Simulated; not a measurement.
input.yaml

```yaml
crystal:
  lattice:
    - [0.0, 3.3341249152, 3.3341249152]
    - [3.3341249152, 0.0, 3.3341249152]
    - [3.3341249152, 3.3341249152, 0.0]
  atoms:
    - { symbol: In, position: [0.25, 0.25, 0.25] }
    - { symbol: In, position: [0.75, 0.75, 0.75] }
    - { symbol: Au, position: [0.0, 0.0, 0.0] }
basis:
  ecutwfc: 420
kpoints:
  mp_grid: { grid: [12, 12, 12] }
hamiltonian:
  xc: pbesol
scf:
  occupations: { method: gaussian, width: 0.1 }
output:
  forces: true
  stress: true
  eigenvalues: true
```

Command:
```bash
dft run input.yaml --threads 1 --pin off --max-ram 2560MiB --backend cpu --events-out ev --progress --plain --runs-dir out
```

The calculation used an electronic-structure code, DFT PBEsol, scalar-relativistic, plane waves, PAW.

Abridged output (final results; tables in files aren't shown):

```
SCF 1 converged in 7 iterations: F = -24058.618751 eV  dr2 = 6.23e-8
SCF converged after 7 iterations
Free energy (F): -24058.618751 eV
Harris-Foulkes:  -24058.618751 eV  (|F-HF|=3.96e-8)
Internal energy: -24058.613284 eV  (E = F + TS)
E sigma→0 (E₀):  -24058.616018 eV
Entropy (-TS):   -0.005467 eV (-1.822 meV/atom)
Fermi energy:    11.540467 eV
--- Per-component energies (eV) ---
  E_band       = -403.692603
  E_kinetic    = 1088.496029
  E_local      = -4857.804672  (includes V_loc(G=0)·N_el)
  E_nonlocal   = 810.992654
  E_hartree    = 1997.334848
  E_xc         = -654.080063
  E_vxc        = -474.962908  (∫ρ·V_xc dr)
  E_paw        = -17730.872298  (= ΣΔE_a)
  E_vpaw       = -965.088357  (= ΣTr[D̂ρ^β])
  E_aug_tail   = 0.001460  (compensation charges beyond the density's cutoff)
  E_ewald      = -4713.462526
  E_core_change = 0.781284  (= ΣΔE_core)
  E_smearing   = -0.005467  (= −TS)
--- Forces (eV/Å), atoms counted from 1 ---
  atom   1  In     0.00000000     0.00000000     0.00000000
  atom   2  In     0.00000000     0.00000000     0.00000000
  atom   3  Au     0.00000000     0.00000000     0.00000000
--- Stress (GPa, compression-positive) ---
       -3.284667       0.000000       0.000000
        0.000000      -3.284667       0.000000
        0.000000       0.000000      -3.284667
  P = ⅓ Tr σ = -3.2847 GPa (-32.847 kbar)
--- Band table (eV; the first three rows and the last of 72) ---
  k-point 0: bands = ["-94.6703", "-46.0393", "-46.0393", "-46.0393", "-3.1480", "-3.1480", "-3.0221", "-3.0221", "-3.0221", "-2.7952", "-2.7952", "-2.7952", "-2.6319", "-2.6319", "2.0656", "6.2676", "6.2676", "6.2676", "7.0357", "7.0357", "11.4340", "14.4397", "14.4397", "14.4397", "15.1230", "15.1230", "15.1230"]
  k-point 1: bands = ["-94.6703", "-46.0393", "-46.0393", "-46.0393", "-3.1394", "-3.1394", "-3.0218", "-3.0180", "-3.0180", "-2.7987", "-2.7987", "-2.7968", "-2.6412", "-2.6412", "2.1438", "6.2105", "6.2882", "6.2882", "7.0280", "7.0280", "11.3375", "13.4081", "14.0941", "14.0941", "14.9899", "15.3951", "15.3951"]
  k-point 2: bands = ["-94.6703", "-46.0394", "-46.0393", "-46.0393", "-3.1144", "-3.1144", "-3.0192", "-3.0059", "-3.0059", "-2.8089", "-2.8089", "-2.8033", "-2.6684", "-2.6684", "2.3758", "6.0615", "6.3429", "6.3429", "7.0101", "7.0101", "10.7095", "12.6429", "13.5775", "13.5775", "15.0791", "15.5521", "15.5522"]
  k-point 71: bands = ["-94.6703", "-46.0394", "-46.0394", "-46.0393", "-3.0294", "-3.0294", "-3.0151", "-2.9669", "-2.8945", "-2.8945", "-2.8575", "-2.8185", "-2.7664", "-2.7664", "5.4155", "5.4155", "6.3711", "6.5315", "6.8790", "7.2287", "7.8008", "7.8008", "9.5913", "14.8876", "14.8876", "16.3069", "17.1631"]
```

The calculation finished and met its thresholds.

Time: 9 s on 1 thread of Arm Neoverse V1 (shared host), peak memory 0.4 GiB.

Spin–orbit coupling is left out, which can shift energies with elements as heavy as these.